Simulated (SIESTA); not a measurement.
Set up this calculation in SIESTA 5.4.2, as the native input.

```yaml
Task: relaxation of cell and atoms
Functional: PBE
Potentials_or_basis: PseudoDojo 0.4 standard (PBE files)
Basis: DZP (energy shift 0.01 Ry)
Grid_cutoff: 800 Ry
Energy_shift: 0.01 Ry
k_mesh: 8 × 8 × 4
Occupations: fermi-dirac, width 0.05 eV
Spin: no spin polarisation
optimiser: Broyden
force_tolerance: 0.01 eV/Å
```

GaP:

```
Ga P
1.0
     3.84172    0.00000    0.00000
    -1.92086    3.32703    0.00000
     0.00000    0.00000    6.33293
Ga P
2 2
Direct
  0.33333 0.66667 0.00005
  0.66667 0.33333 0.50005
  0.33333 0.66667 0.37395
  0.66667 0.33333 0.87395
```

Measurements of this composition are mostly on another form, of space group No. 216.

One way to write it, as run:

GaP.fdf

```
SystemName                      GaP
SystemLabel                     GaP
NumberOfSpecies                 2
NumberOfAtoms                   4
%block ChemicalSpeciesLabel
  1  31 Ga
  2  15 P
%endblock ChemicalSpeciesLabel

LatticeConstant                 1.0 Ang
%block LatticeVectors
     3.8417188846     0.0000000000     0.0000000000
    -1.9208594423     3.3270261483     0.0000000000
     0.0000000000     0.0000000000     6.3329327300
%endblock LatticeVectors
AtomicCoordinatesFormat         Fractional
%block AtomicCoordinatesAndAtomicSpecies
     0.3333333333     0.6666666667     0.0000544900  1  Ga
     0.6666666667     0.3333333333     0.5000544900  1  Ga
     0.3333333333     0.6666666667     0.3739455100  2  P
     0.6666666667     0.3333333333     0.8739455100  2  P
%endblock AtomicCoordinatesAndAtomicSpecies

%block kgrid.MonkhorstPack
    8   0   0  0.0
    0   8   0  0.0
    0   0   4  0.0
%endblock kgrid.MonkhorstPack
XC.Functional                   GGA
XC.Authors                      PBE
PAO.BasisSize                   DZP
PAO.EnergyShift                 0.01 Ry
Mesh.Cutoff                     800 Ry
OccupationFunction              FD
ElectronicTemperature           0.05 eV
MaxSCFIterations                120
SCF.MustConverge                false
SCF.Mixer.Method                Pulay
SCF.Mixer.Weight                0.25
SCF.Mixer.History               8
SCF.DM.Tolerance                5.0e-05
SCF.H.Tolerance                 1.0e-03 eV
WriteForces                     true
Charge.Mulliken                 end
MD.TypeOfRun                    Broyden
MD.Steps                        40
MD.MaxForceTol                  0.01 eV/Ang
MD.MaxDispl                     0.1 Ang
WriteCoorStep                   true
AtomCoorFormatOut               Fractional
MD.VariableCell                 true
MD.MaxStressTol                 0.1 GPa
```

Potentials or basis: PseudoDojo 0.4 standard (PBE files), DZP (energy shift 0.01 Ry).

Launch:

```sh
$ siesta GaP.fdf > GaP.out 2>&1
```

Results of the run:

- Relaxed volume: 20.72 Å³/atom
- Relaxed cell: a = 3.871 Å, b = 3.871 Å, c = 6.385 Å, α = 90.00°, β = 90.00°, γ = 120.00°
- Space group after relaxing (to 0.05 Å): P6_3mc (No. 186)
- Energy gained by relaxing: 2.6 meV/atom
- Ionic steps: 4
- Pressure after relaxing: -0.1 GPa
- Largest force after relaxing: 0.003 eV/Å
- Band gap on the k mesh: 1.31 eV, direct

Caveat: semicore shells carry a single zeta, which can move pressures by several GPa and volumes by a few percent; the basis of atomic orbitals isn't converged, which shifts pressures, moduli and gaps.

Wall time 3.4 min on 1 thread of Arm Neoverse V1, on a shared host, peak memory 0.44 GiB.
